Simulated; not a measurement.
ZrGeSe: settings compared

The input file (plane waves):

```yaml
crystal:
  lattice:
    - [3.678039, 0.0, 0.0]
    - [0.0, 3.678039, 0.0]
    - [0.0, 0.0, 8.21329]
  atoms:
    - { symbol: Ge, position: [0.0, 0.0, 0.0] }
    - { symbol: Ge, position: [0.5, 0.5, 0.0] }
    - { symbol: Zr, position: [0.0, 0.5, 0.268] }
    - { symbol: Zr, position: [0.5, 0.0, 0.732] }
    - { symbol: Se, position: [0.0, 0.5, 0.618] }
    - { symbol: Se, position: [0.5, 0.0, 0.382] }
  symmetry: { tolerance: 0.0003 }
kpoints:
  mp_grid: { grid: [5, 5, 3], shift: [0, 0, 0] }
magnetization:
  spin_polarized: false
scf:
  occupations: { method: fermi_dirac }
hamiltonian:
  pseudopotentials: { kind: paw }
  xc: pbe
basis:
  ecutwfc: 420
output:
  forces: true
  stress: true
  eigenvalues: true
relax:
  max_steps: 40
  cell: {}
```

The command:

```bash
dft run input.yaml --threads 1 --pin off --max-ram 2560MiB --backend cpu --events-out ev --progress --plain --runs-dir out
```

Origin of the cell: a database entry, scaled a little.

The smearing width isn't typed, so it takes its default of 0.1 eV.

Output of this run (shortened):

```
Pseudopotentials: kind: paw
Pseudopotential: Ge, paw, valence charge 14, recommended cutoff 420 eV (normal), Ge.paw
Pseudopotential: Zr, paw, valence charge 12, recommended cutoff 420 eV (normal), Zr.paw
Pseudopotential: Se, paw, valence charge 16, recommended cutoff 420 eV (normal), Se.paw
Functional definition: PBE
  exchange = pbe_x(kappa = kappa, mu = beta*pi^2/3)
  correlation = pbe_c(beta = beta)
Crystal: 6 atoms, lattice volume = 111.109 Å³
Basis set: ecut = 420 eV, 2147 PW (Γ), exchange–correlation on 50×50×120 points (8 copies of the dense FFT grid, shifted against one another)
Bands: 51, of which v1, the nominal top of the filled ones, is band 42 counted from 1 (41 counted from 0)
Symmetry: 16 space group operations
Space group: P4/nmm (ITA 129), of the structure as read, at distance tolerance 1.4e-3 Å
[… 7 lines left out …]
Initial density: superposition of atomic densities (neutral atoms: chi_scale 0, normalization atom), corrected by the library's trained network
Functional: x = pbe(κ = 0.804, μ = 0.219515), c = pbe(β = 0.066725)
SCF iter   1: F=—  HF=-27901.969384 eV  Δρ=4.47e-3  dr2=4.86e-2
SCF iter   2: F=—  HF=-27901.967901 eV  Δρ=2.31e-3  dr2=1.53e-2
SCF iter   3: F=—  HF=-27901.968540 eV  Δρ=6.21e-4  dr2=2.43e-3
SCF iter   4: F=—  HF=-27901.968384 eV  Δρ=3.09e-4  dr2=3.33e-4
SCF iter   5: F=—  HF=-27901.968256 eV  Δρ=1.82e-4  dr2=8.70e-5
SCF iter   6: F=—  HF=-27901.968262 eV  Δρ=4.55e-5  dr2=2.27e-6
SCF iter   7: F=—  HF=-27901.968263 eV  Δρ=1.19e-5  dr2=1.84e-7
SCF iter   8: F=—  HF=-27901.968263 eV  Δρ=5.29e-6  dr2=4.96e-8
SCF iter   9: F=-27901.968263 eV  HF=-27901.968263 eV  Δρ=2.26e-6  dr2=4.44e-9
relax step   1: F+E_penalty+E_count = -27901.968263 eV  Δ(F+E_penalty+E_count) = +0.000e0 eV  max|allowed force component| = 3.972e-1 eV/Å  Δτ_max = 0.0000 Å  P = +5.833 GPa  Ω = 111.109 Å³ […]
relax step   2: F+E_penalty+E_count = -27901.975159 eV  Δ(F+E_penalty+E_count) = -6.896e-3 eV  max|allowed force component| = 2.187e-1 eV/Å  Δτ_max = 0.0892 Å  P = -4.743 GPa  Ω = 123.463 Å³ […]
relax step   3: F+E_penalty+E_count = -27902.079674 eV  Δ(F+E_penalty+E_count) = -1.045e-1 eV  max|allowed force component| = 6.948e-2 eV/Å  Δτ_max = 0.0309 Å  P = -0.584 GPa  Ω = 117.838 Å³ […]
relax step   4: F+E_penalty+E_count = -27902.080499 eV  Δ(F+E_penalty+E_count) = -8.250e-4 eV  max|allowed force component| = 1.073e-1 eV/Å  Δτ_max = 0.0298 Å  P = +0.242 GPa  Ω = 116.664 Å³ […]
relax step   5: F+E_penalty+E_count = -27902.083216 eV  Δ(F+E_penalty+E_count) = -2.717e-3 eV  max|allowed force component| = 1.816e-2 eV/Å  Δτ_max = 0.0150 Å  P = -0.009 GPa  Ω = 117.010 Å³ […]
relax step   6: F+E_penalty+E_count = -27902.083364 eV  Δ(F+E_penalty+E_count) = -1.480e-4 eV  max|allowed force component| = 6.751e-3 eV/Å  Δτ_max = 0.0020 Å  P = -0.002 GPa  Ω = 116.977 Å³ […]
relax step   7: F+E_penalty+E_count = -27902.084445 eV  Δ(F+E_penalty+E_count) = -1.080e-3 eV  max|allowed force component| = 6.922e-3 eV/Å  Δτ_max = 0.0000 Å  P = +0.000 GPa  Ω = 116.977 Å³  stress off target by 2.04e-2 GPa […]
SCF 7 converged in 7 iterations: F = -27902.084445 eV  dr2 = 4.57e-11
basis re-selected at this cell: Δ(F+E_penalty+E_count) = -1.080e-3 eV, ΔP = +0.002 GPa vs the last step (what re-selecting the basis moved, of the pressure what is left beyond the Pulay corre […]
SCF converged after 7 iterations
Free energy (F): -27902.084445 eV
Harris-Foulkes:  -27902.084445 eV  (|F-HF|=3.64e-11)
Internal energy: -27902.013983 eV  (E = F + TS)
E sigma→0 (E₀):  -27902.049214 eV
Entropy (-TS):   -0.070462 eV (-11.744 meV/atom)
Fermi energy:    13.679624 eV
--- Per-component energies (eV) ---
  E_band       = -1000.716351
  E_kinetic    = 1129.296879
  E_local      = -9770.670520  (includes V_loc(G=0)·N_el)
  E_nonlocal   = -196.626449
  E_hartree    = 4448.601042
  E_xc         = -687.043236
  E_vxc        = -713.292998  (∫ρ·V_xc dr)
  E_paw        = -13769.223840  (= ΣΔE_a)
  E_vpaw       = -346.625033  (= ΣTr[D̂ρ^β])
  E_aug_tail   = -0.000608  (compensation charges beyond the density's cutoff)
  E_ewald      = -9056.347252
  E_smearing   = -0.070462  (= −TS)
  Σ components = -27902.084445   (vs F -27902.084445, Δ=0.00e0)
--- Forces (eV/Å), atoms counted from 1 ---
  atom   1  Ge     0.000000     0.000000    -0.000000
  atom   2  Ge     0.000000     0.000000     0.000000
  atom   3  Zr     0.000000     0.000000     0.006922
  atom   4  Zr     0.000000     0.000000    -0.006922
  atom   5  Se     0.000000     0.000000     0.003642
  atom   6  Se     0.000000     0.000000    -0.003642
  max |Σ_I F_I| component: 0.00e0 eV/Å
--- Stress (GPa, compression-positive) ---
       -0.009941       0.000000       0.000000
        0.000000      -0.009941       0.000000
        0.000000       0.000000       0.020420
  P = ⅓ Tr σ = 0.0002 GPa (0.002 kbar)
--- Relaxed structure (6 steps of the walk, 6 accepted, 1 SCFs on fresh bases) ---
  F+E_penalty+E_count = -27902.084445 eV   max|allowed force component| = 6.922e-3 eV/Å   (the final SCF, on the basis selected at the relaxed cell)
  cell:  # Å, volume = 116.9767 Å³
    - [3.730235, 0.0, 0.0]
    - [0.0, 3.730235, 0.0]
    - [0.0, 0.0, 8.406730]
  atoms:
    - { symbol: Ge, position: [0.0, 0.0, 0.0] }
    - { symbol: Ge, position: [0.5, 0.5, 0.0] }
    - { symbol: Zr, position: [0.0, 0.5, 0.262446] }
    - { symbol: Zr, position: [0.5, 0.0, 0.737554] }
    - { symbol: Se, position: [0.0, 0.5, 0.620774] }
    - { symbol: Se, position: [0.5, 0.0, 0.379226] }
```

The same input was run again with these changes:

1. `magnetization` { spin_polarized: false } → { spin_polarized: true } (starts: small); `scf.eigensolver.kind` default → davidson; `basis.precision` default → f64; typed moments: Ge1 0.2, Ge2 0.2, Zr3 0.2, Zr4 0.2, Se5 0.2, Se6 0.2
2. `hamiltonian.xc` pbe → lda; `kpoints.mp_grid.grid` [5, 5, 3] → [2, 2, 2]
3. `kpoints.mp_grid.shift` [0, 0, 0] → [0.5, 0.5, 0.5]
4. `relax.max_steps` 40 → 1; `scf.max_iter` default → 75

```
 run                       end  SCF iterations  volume (Å³/atom)  max force component (eV/Å)  moment (μB)  ΔE(σ→0) (meV/atom)
base                 converged              53             19.50                       0.007            –                   0
   1                 converged              65             19.50                       0.007         0.00                0.00
   2                 converged              45             18.57                       0.003            –                   –
   3                 converged              52             19.47                       0.004            –               -1.85
   4  relaxation steps ran out              11                 –                           –            –                   –
```

Energies are compared only where functional, datasets, charge and starting cell are the same.

Not properties of the system: run 2 (too coarse or loose: `kpoints.mp_grid.grid` = [2, 2, 2]).

Caveats of the base run: no moments, though an odd count or open d shells may carry them; the k mesh is coarse if the cell is a metal; the relaxation held the start's symmetry, so the end may be a saddle point.

Run 1: a starting moment was lost.

Time of the base run: 40 s on 1 thread of Arm Neoverse V1 (shared host), peak memory 0.42 GiB, from the program's own first density.
